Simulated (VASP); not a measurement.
# YSb in VASP: notebook, part 2 of 2

VASP 6.6.1. The steps go on from the part before.

**4. Single point, PBE, collinear spin, typed start**

File INCAR:

```
SYSTEM = YSb
ALGO = Normal ; EDIFF = 1E-6
ENCUT = 520 ; GGA = PE
ISIF = 2 ; ISMEAR = 0
ISPIN = 2 ; LASPH = .True.
LCHARG = .True. ; LELF = .True.
LMAXMIX = 4 ; LORBIT = 11
LREAL = .False. ; LVHAR = .True.
LWAVE = .False. ; MAGMOM = 1.5 0.5
NBANDS = 19 ; NELM = 150
PREC = Accurate ; SIGMA = 0.05
```

File KPOINTS:

```
k-points
0
Gamma
  1 1 12
  0 0 0
```

File POSCAR:

```
YSb
1.0
    9.0000000000      0.0000000000      0.0000000000
    0.0000000000      9.3000000000      0.0000000000
    0.0000000000      0.0000000000      5.6622193700
Y Sb
1 1
Direct
    0.5000000000      0.5000000000      0.0000000000
    0.5000000000      0.5000000000      0.5000000000
```

Potentials or basis: VASP PAW PBE potentials, release 64 (Y_sv, Sb).

Run with:

```
> cat potpaw_PBE.64/Y_sv/POTCAR potpaw_PBE.64/Sb/POTCAR > POTCAR
> mpirun -np 1 vasp_std > vasp.out
```

OUTCAR:

```text
SYSTEM = YSb
   EDIFF = 1E-6
   ENCUT = 520
   GGA = PE
   ISIF = 2
   ISMEAR = 0
   ISPIN = 2
   LASPH = .True.
   LORBIT = 11
   LREAL = .False.
   NELM = 150
   PREC = Accurate

 ion  position               nearest neighbor table
   1  0.500  0.500  0.000-   2 2.83   2 2.83
   2  0.500  0.500  0.500-   1 2.83   1 2.83

  LATTYP: Found a simple orthorhombic cell.
 ALAT       =     5.6622193700
 B/A-ratio  =     1.5894827473
 C/A-ratio  =     1.6424655055

  Lattice vectors:

 A1 = (   0.0000000000,   0.0000000000,   5.6622193700)
 A2 = (   9.0000000000,   0.0000000000,   0.0000000000)
 A3 = (   0.0000000000,   9.3000000000,   0.0000000000)

Analysis of symmetry for initial positions (statically):
=====================================================================
 Subroutine PRICEL returns:
 Original cell was already a primitive cell.

[... 341 lines left out ...]
      5     -10.4317      1.00000
      6      -2.7803      1.00000
[... 131 lines left out ...]
      6      -5.1176      1.00000
[... 11 lines left out ...]
     18       2.3425      0.00000
     19       2.7919      0.00000

------------------------ aborting loop because EDIFF is reached ----------------------------------------

  FORCE on cell =-STRESS in cart. coord.  units (eV):
  Direction    XX          YY          ZZ          XY          YZ          ZX
  --------------------------------------------------------------------------------------
  -------------------------------------------------------------------------------------
  Total        0.1498686      0.1152876     -0.0204887      0.0000000      0.0000000     -0.0000000
  in kB        0.5066513      0.3897456     -0.0692649      0.0000000      0.0000000     -0.0000000
  external PRESSURE =       0.2757106 kB  Pullay stress =       0.0000000 kB

 VOLUME and BASIS-vectors are now :
 -----------------------------------------------------------------------------
  energy-cutoff  :      520.00
  volume of cell :      473.93
      direct lattice vectors                 reciprocal lattice vectors
     9.000000000  0.000000000  0.000000000     0.111111111  0.000000000  0.000000000
     0.000000000  9.300000000  0.000000000     0.000000000  0.107526882  0.000000000
     0.000000000  0.000000000  5.662219370     0.000000000  0.000000000  0.176609194

 POSITION                                       TOTAL-FORCE (eV/Angst)
 -----------------------------------------------------------------------------------
      4.50000      4.65000      0.00000         0.000000      0.000000      0.000000
      4.50000      4.65000      2.83111         0.000000      0.000000      0.000000
 -----------------------------------------------------------------------------------
    total drift:                                0.000000      0.000000      0.000000

  FREE ENERGIE OF THE ION-ELECTRON SYSTEM (eV)
  ---------------------------------------------------
  free  energy   TOTEN  =        -8.4403766069 eV

  energy  without entropy=       -8.4403766069  energy(sigma->0) =       -8.44037661

 total charge

# of ion       s       p       d       f       tot
--------------------------------------------------
    1        2.199   6.269   0.840   0.023   9.330
    2        1.137   1.368   0.004   0.000   2.509
--------------------------------------------------
tot          3.335   7.637   0.844   0.023  11.839

 magnetization (x)

# of ion       s       p       d       f       tot
--------------------------------------------------
    1        0.000  -0.000   0.000   0.000   0.000
    2        0.000  -0.000   0.000   0.000  -0.000
--------------------------------------------------
tot          0.000  -0.000   0.000   0.000   0.000
```

It took 1.9 min on 1 thread of Intel Xeon 6975P-C (Granite Rapids), shared host; peak memory 0.7 GiB.

Results:

```yaml
Free_energy: -8.4404 eV
Band_gap_on_the_k_mesh: 0.57 eV, direct
Net_moment: 0.00 μB per cell
Valence_electrons_inside_the_program's_atomic_spheres: Y 9.33; Sb 2.51
```

Levels at points of the mesh, in eV from the valence-band top:
Spin up:
```csv
k point,band 5,band 6,band 7,band 8,band 9,band 10,band 11,band 12
"(0.00, 0.00, 0.00)",-7.75,-0.10,-0.09,0.00,0.57,1.14,1.14,1.18
"(0.00, 0.00, 0.50)",-7.18,-2.44,-0.80,-0.80,0.78,1.25,1.26,2.98
```
Spin down:
```csv
k point,band 4,band 5,band 6,band 7,band 8,band 9,band 10,band 11,band 12,band 13
"(0.00, 0.00, 0.00)",-23.73,-7.75,-0.10,-0.09,0.00,0.57,1.14,1.14,1.18,1.20
"(0.00, 0.00, 0.50)",-23.73,-7.18,-2.44,-0.80,-0.80,0.78,1.25,1.26,2.98,3.01
```

Caveat: spin-orbit coupling is left out, which moves the levels of the heavy elements.

**5. Single point, PBE, collinear spin, typed start**

This run uses another cell than the first one, of 233.69 Å³/atom, 0.986 times its volume.

File INCAR:

```
SYSTEM = YSb
PREC = Accurate
ENCUT = 520
EDIFF = 1E-7
ISMEAR = 0
SIGMA = 0.05
LREAL = .False.
LASPH = .True.
NELM = 150
ALGO = Normal
ISIF = 2
LWAVE = .False.
LCHARG = .True.
ISPIN = 2
MAGMOM = 1.5 0.5
LORBIT = 11
LMAXMIX = 4
GGA = PE
LELF = .True.
LVHAR = .True.
NBANDS = 19
```

File KPOINTS:

```
Automatic mesh
0
Gamma
  1 1 12
  0 0 0
```

Edit POSCAR of step 4 so:

```diff
@@ -4,3 +4,3 @@
     0.0000000000      9.3000000000      0.0000000000
-    0.0000000000      0.0000000000      5.6622193700
+    0.0000000000      0.0000000000      5.5838748691
 Y Sb
```

Potentials or basis: VASP PAW PBE potentials, release 64 (Y_sv, Sb).

Run with:

```
> cat potpaw_PBE.64/Y_sv/POTCAR potpaw_PBE.64/Sb/POTCAR > POTCAR
> mpirun -np 1 vasp_std > vasp.out
```

OUTCAR:

```text
SYSTEM = YSb
   PREC = Accurate
   ENCUT = 520
   EDIFF = 1E-7
   ISMEAR = 0
   LREAL = .False.
   LASPH = .True.
   NELM = 150
   ISIF = 2
   ISPIN = 2
   LORBIT = 11
   GGA = PE

 ion  position               nearest neighbor table
   1  0.500  0.500  0.000-   2 2.79   2 2.79
   2  0.500  0.500  0.500-   1 2.79   1 2.79

  LATTYP: Found a simple orthorhombic cell.
 ALAT       =     5.5838748691
 B/A-ratio  =     1.6117839692
 C/A-ratio  =     1.6655101015

  Lattice vectors:

 A1 = (   0.0000000000,   0.0000000000,   5.5838748691)
 A2 = (   9.0000000000,   0.0000000000,   0.0000000000)
 A3 = (   0.0000000000,   9.3000000000,   0.0000000000)

Analysis of symmetry for initial positions (statically):
=====================================================================
 Subroutine PRICEL returns:
[... 341 lines left out ...]
      3     -26.8370      1.00000
      4     -26.3311      1.00000
      5     -10.4568      1.00000
      6      -2.7873      1.00000
[... 131 lines left out ...]
      6      -5.1295      1.00000
[... 11 lines left out ...]
     18       2.3740      0.00000
     19       2.8482      0.00000

------------------------ aborting loop because EDIFF is reached ----------------------------------------

  FORCE on cell =-STRESS in cart. coord.  units (eV):
  Direction    XX          YY          ZZ          XY          YZ          ZX
  --------------------------------------------------------------------------------------
  -------------------------------------------------------------------------------------
  Total        0.1465499      0.1124296      2.2069695      0.0000000      0.0000000      0.0000000
  in kB        0.5023832      0.3854162      7.5656419      0.0000000      0.0000000      0.0000000
  external PRESSURE =       2.8178138 kB  Pullay stress =       0.0000000 kB

 VOLUME and BASIS-vectors are now :
 -----------------------------------------------------------------------------
  energy-cutoff  :      520.00
  volume of cell :      467.37
      direct lattice vectors                 reciprocal lattice vectors
     9.000000000  0.000000000  0.000000000     0.111111111  0.000000000  0.000000000
     0.000000000  9.300000000  0.000000000     0.000000000  0.107526882  0.000000000
     0.000000000  0.000000000  5.583874869     0.000000000  0.000000000  0.179087108

 POSITION                                       TOTAL-FORCE (eV/Angst)
 -----------------------------------------------------------------------------------
      4.50000      4.65000      0.00000         0.000000      0.000000      0.000000
      4.50000      4.65000      2.79194         0.000000      0.000000      0.000000
 -----------------------------------------------------------------------------------
    total drift:                                0.000000      0.000000      0.000000

  FREE ENERGIE OF THE ION-ELECTRON SYSTEM (eV)
  ---------------------------------------------------
  free  energy   TOTEN  =        -8.4253714635 eV

  energy  without entropy=       -8.4253714635  energy(sigma->0) =       -8.42537146

 total charge

# of ion       s       p       d       f       tot
--------------------------------------------------
    1        2.203   6.296   0.858   0.025   9.383
    2        1.138   1.388   0.005   0.000   2.530
--------------------------------------------------
tot          3.341   7.685   0.863   0.025  11.914

 magnetization (x)

# of ion       s       p       d       f       tot
--------------------------------------------------
    1        0.000  -0.000  -0.000   0.000  -0.000
    2       -0.000   0.000   0.000   0.000   0.000
--------------------------------------------------
tot          0.000   0.000  -0.000   0.000   0.000
```

stdout:

```text
POSCAR found type information on POSCAR Y Sb
 POSCAR found :  2 types and       2 ions
 scaLAPACK will be used
 LDA part: xc-table for (Slater+PW92), standard interpolation
 POSCAR, INCAR and KPOINTS ok, starting setup
 FFT: planning ... GRIDC
 FFT: planning ... GRID_SOFT
 FFT: planning ... GRID
 WAVECAR not read
 entering main loop
```

Wall time 2.1 min (1 thread of Intel Xeon 6975P-C (Granite Rapids), shared host); peak memory 0.7 GiB.

What came out:

* Free energy: -8.4254 eV
* Band gap on the k mesh: 0.50 eV, direct
* Net moment: 0.00 μB per cell
* Valence electrons inside the program's atomic spheres: Y 9.38; Sb 2.53

Caveat: spin-orbit coupling is left out, which moves the levels of the heavy elements.

**6. Overview**

| cell | gap on the mesh (eV) | moment (μB) | largest force (eV/Å) |
| --- | --- | --- | --- |
| Pmm2, 236.9 Å³/atom | 0.57 | 0.00 | 0.01 |
| Pmm2, 233.69 Å³/atom | 0.46 | 0.00 | 2.31 |
| Pmmm, 236.96 Å³/atom | 0.57 | 0.00 | - |
| Pmmm, 233.69 Å³/atom | 0.50 | 0.00 | - |

Alike in all rows: task single point; level PBE; potentials or basis VASP PAW PBE potentials, release 64 (Y_sv, Sb); spin collinear, typed start; k mesh 1 × 1 × 12; cutoff (eV) 520; smearing gaussian 0.05 eV.

On the cell as given the gap runs from 0.46 eV (PBE) to 0.57 eV (PBE).

Caveats: spin-orbit coupling is left out, which moves the levels of the heavy elements.

Total energies depend on the potentials used, so only differences within one code and one set of settings carry meaning.
